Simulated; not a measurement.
# AsP: what symmetry allows forces and stress to be

```yaml
crystal:
  lattice:
    - [1.76497, 1.01900, 3.38565]
    - [-1.76497, 1.01900, 3.38565]
    - [0.00000, -2.03801, 3.38565]
  atoms:
    - { symbol: P, position: [0.78254, 0.78254, 0.78254] }
    - { symbol: As, position: [0.21746, 0.21746, 0.21746] }
```

Level of theory: DFT PBE, scalar-relativistic, plane waves, PAW.

Cutoff 420 eV; k points 15×15×15 on the computed 2-atom cell (Γ-centred); Gaussian smearing, width 0.10 eV; no spin polarisation.

This distorted cell has space group R3m, with 6 operations.

**Question.** Without a calculation: in which directions can each atom feel a force?

**Answer.** A force must be left unchanged by every operation that keeps its atom in place, so it lies in the space that those operations leave fixed. Atoms that the group maps onto each other feel forces of one size.
```tsv
atom	site symmetry	operations at the site	equivalent to atom	allowed force (Cartesian)
P1	3m	6	1	along (0.00, 0.00, 1.00)
As2	3m	6	2	along (0.00, 0.00, 1.00)
```

That leaves 2 independent force components of 6, tied by 1 condition that the forces sum to zero, so 1 remains. A relaxation in this cell that keeps the symmetry moves the atoms in these directions alone.

**Question.** And the stress tensor?

**Answer.** It must be invariant under the point group, which leaves 2 independent components: yz, xz, xy vanish; xx = yy.

**Question.** Do the computed values obey this?

**Answer.** Yes. Forces (eV/Å):
```
P1   0.000  0.000 -2.432
As2  0.000  0.000  2.432
```

Stress (GPa, compression positive, xx yy zz yz xz xy): 16.27 16.27 11.71 0.00 0.00 0.00. The program imposes the same operations on density, forces and stress, so this confirms the analysis and is no independent test of the calculation.

The cell holds layers, chains or molecules, and where no dispersion correction was added their binding is poorly described.

The PBE single point behind this (2 atoms in its input) took 19 s of wall time on one thread (processor not recorded). The program was a development build.
